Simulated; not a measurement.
# CdO2 (P-3m1): a series of runs

Aim: see how the results for CdO2 move with the level of theory and the settings. Levels: RPBE+D4, revPBE+D3(BJ). Tasks: relaxation of cell and atoms.

All numbers are computed with an electronic-structure code; they aren't measurements. Logs are shortened: lines on timing, memory, paths and dates and some standing lists are left out, and cuts for length are marked.

### 1 The crystal as given

The structure is trigonal, space group P-3m1 (No. 164). Conventional cell: a = 3.476 Å, b = 3.476 Å, c = 4.148 Å, α = 90.00°, β = 90.00°, γ = 120.00°. Cd (site symmetry -3m) is surrounded by 6 O at 2.25 Å. O (site symmetry 3m) has 3 Cd at 2.25 Å as nearest neighbours.

The cell comes from a database or a generator and needn't be the stable form of this composition.

### 2 Relaxation of cell and atoms, RPBE+D4

input.yaml reads:

```yaml
crystal:
  lattice:
    - [3.4762295762, 0.0, 0.0]
    - [-1.7381147881, 3.0105031223, 0.0]
    - [0.0, 0.0, 4.148076]
  atoms:
    - { symbol: Cd, position: [0.0, 0.0, 0.0] }
    - { symbol: O, position: [0.3333333333, 0.6666666667, 0.244219] }
    - { symbol: O, position: [0.6666666667, 0.3333333333, 0.755781] }
hamiltonian:
  xc: rpbe
  pseudopotentials: { kind: paw }
  dispersion: d4
kpoints:
  mp_grid: { grid: [9, 9, 7] }
scf:
  occupations: { method: fermi_dirac, width: 0.05 }
output:
  forces: true
  stress: true
  eigenvalues: true
relax:
  f_tol: 0.01
  max_steps: 40
  cell: { stress_tol: 0.05 }
```

Potentials or basis: built-in PAW.

Started as:

```sh
> dft run input.yaml --threads 2 --pin off --max-ram 5632MiB --backend cpu --events-out ev --progress --plain --runs-dir out
```

What it wrote:

```text
Warning: RAYON_NUM_THREADS=2 ignored (pool sized by the plan → 2); use --threads N
Engine: dft, x86_64-unknown-linux-gnu
Pseudopotentials: kind: paw
Pseudopotential: Cd, paw, valence charge 20, recommended cutoff 420 eV (normal), Cd.paw
Pseudopotential: O, paw, valence charge 6, recommended cutoff 420 eV (normal), O.paw
Functional definition: RPBE
  parameter kappa = 0.804
  parameter beta = 0.06672455060314922
  exchange = rpbe_x(kappa = kappa, mu = beta*pi^2/3)
  correlation = pbe_c(beta = beta)
Crystal: 3 atoms, lattice volume = 43.410 Å³
Basis set: ecut = 420 eV, 823 PW (Γ), exchange–correlation on 48×48×60 points (8 copies of the dense FFT grid, shifted against one another)
Bands: 20, of which v1, the nominal top of the filled ones, is band 16 counted from 1 (15 counted from 0)
Symmetry: 12 space group operations
Space group: P-3m1 (ITA 164), of the structure as read, at distance tolerance 3.5e-5 Å
k-points: 69 of 567
Non-local potential: Cd, projectors of the file, l = 0: 3, l = 1: 2, l = 2: 2, l = 3: 1
Non-local potential: O, projectors of the file, l = 0: 2, l = 1: 2, l = 2: 1
PAW form: soft (Blöchl's): semilocal exchange-correlation on the pseudo side does not see the compensation charge
PAW frozen core: Cd, regenerated for the run's functional, and the local potential with it (the file was generated under x = pbe(κ = 0.804, μ = 0.2195149727645171), c = pbe(β = 0.06672455060314922))
PAW frozen core: O, regenerated for the run's functional, and the local potential with it (the file was generated under x = pbe(κ = 0.804, μ = 0.2195149727645171), c = pbe(β = 0.06672455060314922))
PAW one-centre angular grid: Cd, 590 points (default); XC on 64 Gauss nodes
PAW one-centre angular grid: O, 110 points (default); XC on 64 Gauss nodes
Initial density: superposition of atomic densities (neutral atoms: chi_scale 0, normalization atom), corrected by the library's trained network
Initial wavefunctions: pseudopotential atomic-orbital guess
Functional: x = rpbe, c = pbe(β = 0.06672455060314922)
SCF iter   1: F=—  HF=-9397.203345 eV  |F-HF|=—  |Δ(HF+E_count)|=         —  Δρ=8.43e-3  dr2=2.08e-2  ethr=1.77e-3  ⟨swp⟩=5.9  Hψ=5955  notcnv=0
preconditioner: auto → LDOS  [metal: Δε(μ)=0.007 eV  Ē_g=13.127 eV  σ=0.050 eV  W_gap=0.03  n_scr=20 (ndim 8)  ℏωp=27.6 eV  f_vac=0.105  D(μ)=4.95/eV (n_scr^D=70)  β→1.0]
SCF iter   2: F=—  HF=-9397.201506 eV  |F-HF|=—  |Δ(HF+E_count)|=   1.84e-3  Δρ=5.20e-3  dr2=4.08e-3  ethr=6.51e-5  ⟨swp⟩=2.3  Hψ=2972  notcnv=0
SCF iter   3: F=—  HF=-9397.201056 eV  |F-HF|=—  |Δ(HF+E_count)|=   4.50e-4  Δρ=1.65e-3  dr2=1.00e-3  ethr=1.27e-5  ⟨swp⟩=2.7  Hψ=2700  notcnv=0
SCF iter   4: F=—  HF=-9397.200973 eV  |F-HF|=—  |Δ(HF+E_count)|=   8.34e-5  Δρ=6.96e-4  dr2=2.56e-4  ethr=3.13e-6  ⟨swp⟩=1.0  Hψ=1382  notcnv=0
SCF iter   5: F=—  HF=-9397.200933 eV  |F-HF|=—  |Δ(HF+E_count)|=   3.93e-5  Δρ=4.02e-4  dr2=6.58e-5  ethr=8.00e-7  ⟨swp⟩=2.1  Hψ=1680  notcnv=0
SCF iter   6: F=—  HF=-9397.200971 eV  |F-HF|=—  |Δ(HF+E_count)|=   3.73e-5  Δρ=1.39e-4  dr2=6.91e-6  ethr=2.06e-7  ⟨swp⟩=2.0  Hψ=1725  notcnv=0
SCF iter   7: F=—  HF=-9397.200970 eV  |F-HF|=—  |Δ(HF+E_count)|=   7.53e-7  Δρ=2.73e-5  dr2=2.01e-7  ethr=2.16e-8  ⟨swp⟩=2.0  Hψ=1745  notcnv=0
SCF iter   8: F=-9397.200970 eV  HF=-9397.200970 eV  |F-HF|=9.08e-9  |Δ(HF+E_count)|=   1.24e-7  Δρ=5.35e-6  dr2=1.49e-8  ethr=3.13e-10  ⟨swp⟩=5.0  Hψ=5800  notcnv=0
SCF 1 converged in 8 iterations: F = -9397.200970 eV  dr2 = 1.49e-8
relax step   1: F+E_penalty+E_count = -9397.20097000 eV  Δ(F+E_penalty+E_count) = +0.000e0 eV  max|allowed force component| = 4.293e-2 eV/Å  Δτ_max = 0.0000 Å  P = -6.483 GPa  Ω = 43.410 Å³  (8 SCF iters, dr2 threshold 1.00e-7 eV, accepted)
Crystal: 3 atoms, lattice volume = 39.694 Å³
Basis set: ecut = 420 eV, 793 PW (Γ), exchange–correlation on 48×48×60 points (8 copies of the dense FFT grid, shifted against one another)
Initial density: handed on by an earlier stage of this run
Initial wavefunctions: those handed on with the density
iter 1 solved again at ethr=1.47e-4 eV; its pass at ethr=3.10e-3 eV (dr2=4.71e-2 eV) is discarded
SCF iter   1: F=—  HF=-9397.371968 eV  |F-HF|=—  |Δ(HF+E_count)|=         —  Δρ=1.17e-2  dr2=4.65e-2  ethr=1.47e-4  ⟨swp⟩=1.0  Hψ=7645  notcnv=0
preconditioner: auto → LDOS  [metal: Δε(μ)=0.011 eV  Ē_g=13.492 eV  σ=0.050 eV  W_gap=0.05  n_scr=8 (ndim 8)  ℏωp=28.9 eV  f_vac=0.048  D(μ)=3.32/eV (n_scr^D=40)  β→1.0]
SCF iter   2: F=—  HF=-9397.363212 eV  |F-HF|=—  |Δ(HF+E_count)|=   8.76e-3  Δρ=5.95e-3  dr2=8.90e-3  ethr=1.45e-4  ⟨swp⟩=2.0  Hψ=2003  notcnv=0
SCF iter   3: F=—  HF=-9397.361543 eV  |F-HF|=—  |Δ(HF+E_count)|=   1.67e-3  Δρ=2.53e-3  dr2=3.13e-3  ethr=2.78e-5  ⟨swp⟩=2.6  Hψ=2378  notcnv=0
[... 69 lines left out ...]
relax step   7: F+E_penalty+E_count = -9397.45725142 eV  Δ(F+E_penalty+E_count) = +8.905e-3 eV  max|allowed force component| = 3.263e-3 eV/Å  Δτ_max = 0.0000 Å  P = -0.494 GPa  Ω = 36.241 Å³  stress off target by 5.75e-1 GPa  SCF on the basis re-selected at this cell (its energy is not comparable with the rows above)  (6 SCF iters)
basis re-selected at this cell: Δ(F+E_penalty+E_count) = +8.905e-3 eV, ΔP = -0.455 GPa vs the last step (what re-selecting the basis moved, of the pressure what is left beyond the Pulay correction that the steps carried, after the strain that the cell walked since its last selection, with what the two solves' SCF thresholds leave and, on support functions, any second-order correction that the steps lacked; it is no measure of the basis error at this ecutwfc). The dense FFT grid was sized anew with the basis: this SCF ran on 24×24×25 points, the steps before it on 24×24×30, so part of this shift can come from that change (see relax.cell in the input reference). This SCF's stress stands 5.75e-1 GPa from its target on what of the cell is left free (relax.cell.stress_tol is 5.00e-2 GPa) and its largest allowed force component is 3.26e-3 eV/Å (relax.f_tol is 1.00e-2 eV/Å): not within both, so this SCF does not close the relaxation
Crystal: 3 atoms, lattice volume = 36.030 Å³
Basis set: ecut = 420 eV, 719 PW (Γ), exchange–correlation on 48×48×50 points (8 copies of the dense FFT grid, shifted against one another)
iter 1 solved again at ethr=2.71e-7 eV; its pass at ethr=3.10e-3 eV (dr2=8.68e-5 eV) is discarded
SCF iter   1: F=—  HF=-9397.458408 eV  |F-HF|=—  |Δ(HF+E_count)|=         —  Δρ=4.70e-4  dr2=5.50e-5  ethr=2.71e-7  ⟨swp⟩=2.0  Hψ=7286  notcnv=0
preconditioner: auto → none  [metal: Δε(μ)=0.011 eV  Ē_g=13.691 eV  σ=0.050 eV  W_gap=0.05  n_scr=8 (ndim 8)  ℏωp=30.3 eV  f_vac=0.008  D(μ)=2.87/eV (n_scr^D=28)]
SCF iter   2: F=—  HF=-9397.458379 eV  |F-HF|=—  |Δ(HF+E_count)|=   2.90e-5  Δρ=2.17e-4  dr2=5.93e-6  ethr=1.72e-7  ⟨swp⟩=2.3  Hψ=2029  notcnv=0
SCF iter   3: F=—  HF=-9397.458380 eV  |F-HF|=—  |Δ(HF+E_count)|=   8.64e-7  Δρ=4.65e-5  dr2=5.01e-7  ethr=1.85e-8  ⟨swp⟩=2.9  Hψ=2556  notcnv=0
iter 4 did not close the SCF: its close was put off for the readings that it lacked (scf_convergence_deferred on its scf_iter line)
SCF iter   4: F=-9397.458380 eV  HF=-9397.458380 eV  |F-HF|=1.79e-8  |Δ(HF+E_count)|=   2.84e-7  Δρ=1.09e-5  dr2=2.92e-8  ethr=1.57e-9  ⟨swp⟩=2.0  Hψ=2128  notcnv=0
iter 5 did not close the SCF: its close was put off for the readings that it lacked (scf_convergence_deferred on its scf_iter line)
SCF iter   5: F=-9397.458380 eV  HF=-9397.458380 eV  |F-HF|=6.88e-10  |Δ(HF+E_count)|=   2.81e-8  Δρ=2.41e-6  dr2=1.59e-9  ethr=9.13e-11  ⟨swp⟩=2.0  Hψ=2159  notcnv=0
SCF iter   6: F=-9397.458380 eV  HF=-9397.458380 eV  |F-HF|=3.46e-11  |Δ(HF+E_count)|=   1.24e-9  Δρ=3.11e-7  dr2=1.23e-11  ethr=4.97e-12  ⟨swp⟩=1.0  Hψ=3873  notcnv=0
SCF 8 converged in 6 iterations: F = -9397.458380 eV  dr2 = 1.23e-11
relax step   8: F+E_penalty+E_count = -9397.45837995 eV  Δ(F+E_penalty+E_count) = -1.129e-3 eV  max|allowed force component| = 8.470e-4 eV/Å  Δτ_max = 0.0024 Å  P = +0.023 GPa  Ω = 36.030 Å³  energy of the carried Pulay correction = +7.929e-4 eV  (6 SCF iters, dr2 threshold 3.00e-7 eV, accepted)
Basis set: ecut = 420 eV, 719 PW (Γ), exchange–correlation on 48×48×48 points (8 copies of the dense FFT grid, shifted against one another)
iter 1 solved again at ethr=3.92e-8 eV; its pass at ethr=3.10e-3 eV (dr2=1.26e-5 eV) is discarded
SCF iter   1: F=—  HF=-9397.457568 eV  |F-HF|=—  |Δ(HF+E_count)|=         —  Δρ=5.23e-5  dr2=1.49e-7  ethr=3.92e-8  ⟨swp⟩=3.0  Hψ=9248  notcnv=0
preconditioner: auto → none  [metal: Δε(μ)=0.010 eV  Ē_g=13.690 eV  σ=0.050 eV  W_gap=0.05  n_scr=8 (ndim 8)  ℏωp=30.3 eV  f_vac=0.007  D(μ)=2.87/eV (n_scr^D=28)]
SCF iter   2: F=—  HF=-9397.457561 eV  |F-HF|=—  |Δ(HF+E_count)|=   6.29e-6  Δρ=2.33e-5  dr2=2.33e-8  ethr=4.65e-10  ⟨swp⟩=2.0  Hψ=2222  notcnv=0
SCF iter   3: F=—  HF=-9397.457562 eV  |F-HF|=—  |Δ(HF+E_count)|=   1.14e-7  Δρ=3.91e-6  dr2=8.09e-10  ethr=7.27e-11  ⟨swp⟩=2.0  Hψ=2221  notcnv=0
SCF iter   4: F=—  HF=-9397.457562 eV  |F-HF|=—  |Δ(HF+E_count)|=   4.21e-9  Δρ=6.38e-7  dr2=7.36e-11  ethr=2.53e-12  ⟨swp⟩=2.1  Hψ=2284  notcnv=0
iter 5 did not close the SCF: its close was put off for the readings that it lacked (scf_convergence_deferred on its scf_iter line)
SCF iter   5: F=-9397.457562 eV  HF=-9397.457562 eV  |F-HF|=3.64e-12  |Δ(HF+E_count)|=  7.28e-12  Δρ=1.34e-7  dr2=2.19e-12  ethr=1.00e-12  ⟨swp⟩=2.2  Hψ=1962  notcnv=0
SCF iter   6: F=-9397.457562 eV  HF=-9397.457562 eV  |F-HF|=0.00e0  |Δ(HF+E_count)|=  3.64e-12  Δρ=1.98e-8  dr2=3.52e-14  ethr=1.00e-12  ⟨swp⟩=3.0  Hψ=5009  notcnv=0
SCF 9 converged in 6 iterations: F = -9397.457562 eV  dr2 = 3.52e-14
relax step   9: F+E_penalty+E_count = -9397.45756158 eV  Δ(F+E_penalty+E_count) = +8.184e-4 eV  max|allowed force component| = 8.714e-4 eV/Å  Δτ_max = 0.0000 Å  P = -0.005 GPa  Ω = 36.030 Å³  stress off target by 1.18e-2 GPa  SCF on the basis re-selected at this cell (its energy is not comparable with the rows above)  (6 SCF iters)
basis re-selected at this cell: Δ(F+E_penalty+E_count) = +8.184e-4 eV, ΔP = -0.027 GPa vs the last step (what re-selecting the basis moved, of the pressure what is left beyond the Pulay correction that the steps carried, after the strain that the cell walked since its last selection, with what the two solves' SCF thresholds leave and, on support functions, any second-order correction that the steps lacked; it is no measure of the basis error at this ecutwfc). The dense FFT grid was sized anew with the basis: this SCF ran on 24×24×24 points, the steps before it on 24×24×25, so part of this shift can come from that change (see relax.cell in the input reference). This SCF's stress stands 1.18e-2 GPa from its target on what of the cell is left free (relax.cell.stress_tol is 5.00e-2 GPa) and its largest allowed force component is 8.71e-4 eV/Å (relax.f_tol is 1.00e-2 eV/Å): within both
SCF converged after 6 iterations
Free energy (F): -9397.457562 eV
Harris-Foulkes:  -9397.457562 eV  (|F-HF|=0.00e0)
Internal energy: -9397.433190 eV  (E = F + TS)
E sigma→0 (E₀):  -9397.445376 eV
Entropy (-TS):   -0.024371 eV (-8.124 meV/atom)
Fermi energy:    9.587602 eV
--- Per-component energies (eV) ---
  E_band       = -421.443599
  E_kinetic    = 847.315672
  E_local      = -3639.238971  (includes V_loc(G=0)·N_el)
  E_nonlocal   = 128.888116
  E_hartree    = 1627.488198
  E_xc         = -322.810386
  E_vxc        = -406.868977  (∫ρ·V_xc dr)
  E_paw        = -4407.764174  (= ΣΔE_a)
  E_vpaw       = -606.520317  (= ΣTr[D̂ρ^β])
  E_aug_tail   = 0.004484  (compensation charges beyond the density's cutoff)
  E_ewald      = -3629.594290
  E_disp       = -1.567857  (pairwise vdW)
  E_core_change = -0.153982  (= ΣΔE_core)
  E_smearing   = -0.024371  (= −TS)
  E_closure    = 0.000000  (closes the sum)
  Σ components = -9397.457562   (vs F -9397.457562, Δ=0.00e0)
--- Forces (eV/Å), atoms counted from 1 ---
  atom   1  Cd     0.00000000    -0.00000000     0.00000000
  atom   2  O      0.00000000     0.00000000     0.00087140
  atom   3  O     -0.00000000    -0.00000000    -0.00087140
  max |Σ_I F_I| component: 6.94e-18 eV/Å
--- Stress (GPa, compression-positive) ---
       -0.000975       0.000000      -0.000000
        0.000000      -0.000975       0.000000
       -0.000000       0.000000      -0.011848
  P = ⅓ Tr σ = -0.0046 GPa (-0.046 kbar)
--- Band table (eV; the first three rows and the last of 69) ---
  k-point 0: bands = ["-91.1465", "-52.2249", "-52.2052", "-52.2052", "-8.5422", "-6.2868", "1.9876", "1.9876", "2.1969", "3.1014", "3.1014", "7.1854", "8.5432", "8.5432", "9.0294", "9.0294", "9.5812", "13.0214", "19.0475", "23.4881"]
  k-point 1: bands = ["-91.1465", "-52.2254", "-52.2052", "-52.2052", "-8.4411", "-6.4089", "2.0020", "2.0020", "2.3033", "3.0831", "3.0831", "7.1488", "8.3077", "8.3077", "9.1500", "9.2919", "9.2919", "13.5408", "18.9848", "23.5246"]
  k-point 2: bands = ["-91.1464", "-52.2265", "-52.2051", "-52.2051", "-8.1539", "-6.7431", "2.0327", "2.0327", "2.5605", "3.0454", "3.0454", "7.1034", "8.0096", "8.0096", "8.3298", "9.6477", "9.6477", "14.6572", "18.4734", "23.6564"]
  k-point 68: bands = ["-91.1459", "-52.2261", "-52.2117", "-52.2117", "-7.2462", "-7.2462", "2.5325", "2.5325", "3.1575", "3.1575", "3.1959", "6.0353", "6.3737", "6.3737", "6.9606", "10.1115", "10.1115", "17.9939", "19.1406", "21.5820"]
--- Relaxed structure (7 steps of the walk, 7 accepted, 2 SCFs on fresh bases) ---
  F+E_penalty+E_count = -9397.45756158 eV   max|allowed force component| = 8.714e-4 eV/Å   (the final SCF, on the basis selected at the relaxed cell)
  cell:  # Å, volume = 36.0302 Å³
    - [3.4110034127690705, -4.698883257545059e-33, -4.032472675228485e-17]
    - [-1.7055017063845352, 2.9540156078534325, 2.01623633761424e-17]
    - [-4.8118234881561444e-17, -2.1215790655395496e-32, 3.5757925461338016]
  atoms:
    - { symbol: Cd, position: [2.9345337669101298e-34, -2.3101610391279633e-35, 5.57599386953311e-19] }
    - { symbol: O, position: [0.3333333333333333, 0.6666666666666666, 0.2846352621809696] }
    - { symbol: O, position: [0.6666666666666666, 0.3333333333333333, 0.7153647378190302] }
```

It took 5.6 s on 2 threads of AMD EPYC 9R45 (Zen 5), shared host; peak memory 0.44 GiB.

Results:

```
Free energy                            : -9397.4576 eV
Relaxed volume                         : 12.01 Å³/atom
Relaxed cell                           : a = 3.411 Å, b = 3.411 Å, c = 3.576 Å, α = 90.00°, β = 90.00°, γ = 120.00°
Space group after relaxing (to 0.05 Å) : P-3m1 (No. 164)
Energy gained by relaxing              : 85.5 meV/atom
Ionic steps                            : 9
Pressure after relaxing                : 0.0 GPa
Band gap on the k mesh                 : none (metal or under the smearing width)
```

Step by step:
```csv
step,energy change (eV),largest force (eV/Å),volume (Å³)
1,0.0000,0.0429,43.41
2,-0.1599,0.1590,39.69
3,-0.2462,0.0559,37.08
4,-0.2632,0.0509,35.46
5,-0.2647,0.0071,36.31
6,-0.2652,0.0040,36.24
7,-0.2563,0.0033,36.24
8,-0.2574,0.0008,36.03
9,-0.2566,0.0009,36.03
```

Final structure:
```cif
data_structure
_symmetry_space_group_name_H-M 'P 1'
_symmetry_Int_Tables_number 1
_cell_length_a 3.4110
_cell_length_b 3.4110
_cell_length_c 3.5758
_cell_angle_alpha 90.000
_cell_angle_beta 90.000
_cell_angle_gamma 120.000
_cell_volume 36.03
loop_
_atom_site_label
_atom_site_type_symbol
_atom_site_fract_x
_atom_site_fract_y
_atom_site_fract_z
_atom_site_occupancy
Cd1 Cd 0.00000 0.00000 0.00000 1
O1 O 0.33333 0.66667 0.28464 1
O2 O 0.66667 0.33333 0.71536 1
```

Levels at points of the mesh, in eV from the Fermi level:
```tsv
k point	band 14	band 15	band 16	band 17	band 18	band 19
(0.00, 0.00, 0.00)	-1.04	-0.56	-0.56	-0.01	3.43	9.46
```

Caveat: the volume moved by over 15 %; the plane-wave basis is chosen anew once the cell has moved, so the energies of steps on either side of that aren't comparable; the pressure holds a Pulay correction of +0.6 GPa for the finite cutoff; pairwise dispersion overbinds metals, which lowers pressure and volume; the PAW data sets come from PBE, with cores solved anew for the run's functional, which leaves a small shift of forces and pressure.

### 3 Relaxation of cell and atoms, revPBE+D3(BJ)

Changes to input.yaml since step 2:

```diff
@@ -10,5 +10,5 @@
 hamiltonian:
-  xc: rpbe
+  xc: revpbe
   pseudopotentials: { kind: paw }
-  dispersion: d4
+  dispersion: d3bj
 kpoints:
```

Potentials or basis: built-in PAW.

Started as:

```sh
> dft run input.yaml --threads 2 --pin off --max-ram 5632MiB --backend cpu --events-out ev --progress --plain --runs-dir out
```

Run time: 5.2 s. Hardware: 2 threads of AMD EPYC 9R45 (Zen 5), shared host; peak memory 0.41 GiB.

It converged, with:

| Property | Result |
| --- | --- |
| Free energy | -9393.7821 eV |
| Relaxed volume | 12.13 Å³/atom |
| Relaxed cell | a = 3.406 Å, b = 3.406 Å, c = 3.623 Å, α = 90.00°, β = 90.00°, γ = 120.00° |
| Space group after relaxing (to 0.05 Å) | P-3m1 (No. 164) |
| Energy gained by relaxing | 73.7 meV/atom |
| Ionic steps | 10 |
| Pressure after relaxing | 0.0 GPa |
| Band gap on the k mesh | none (metal or under the smearing width) |

Step by step:
| step | energy change (eV) | largest force (eV/Å) | volume (Å³) |
| --- | --- | --- | --- |
| 1 | 0.0000 | 0.0184 | 43.41 |
| 2 | -0.1503 | 0.1342 | 39.65 |
| 3 | -0.2209 | 0.0285 | 37.05 |
| 4 | -0.2304 | 0.0185 | 36.23 |
| 5 | -0.2300 | 0.0037 | 36.63 |
| 6 | -0.2300 | 0.0011 | 36.61 |
| 7 | -0.2209 | 0.0002 | 36.61 |
| 8 | -0.2221 | 0.0021 | 36.38 |
| 9 | -0.2221 | 0.0002 | 36.39 |
| 10 | -0.2212 | 0.0002 | 36.39 |

Final structure:
```
CELL_PARAMETERS angstrom
3.40554 0.00000 0.00000
-1.70277 2.94929 0.00000
0.00000 0.00000 3.62340
ATOMIC_POSITIONS crystal
Cd 0.00000 0.00000 0.00000
O 0.33333 0.66667 0.28235
O 0.66667 0.33333 0.71765
```

Levels at points of the mesh, in eV from the Fermi level:
```
           k point  band 13  band 14  band 15  band 16  band 17  band 18  band 19  band 20
(0.00, 0.00, 0.00)    -1.04    -1.04    -0.50    -0.50     0.00     3.43     9.32    13.93
```

Caveat: the volume moved by over 15 %; the plane-wave basis is chosen anew once the cell has moved, so the energies of steps on either side of that aren't comparable; the pressure holds a Pulay correction of +0.6 GPa for the finite cutoff; pairwise dispersion overbinds metals, which lowers pressure and volume; the PAW data sets come from PBE, with cores solved anew for the run's functional, which leaves a small shift of forces and pressure.
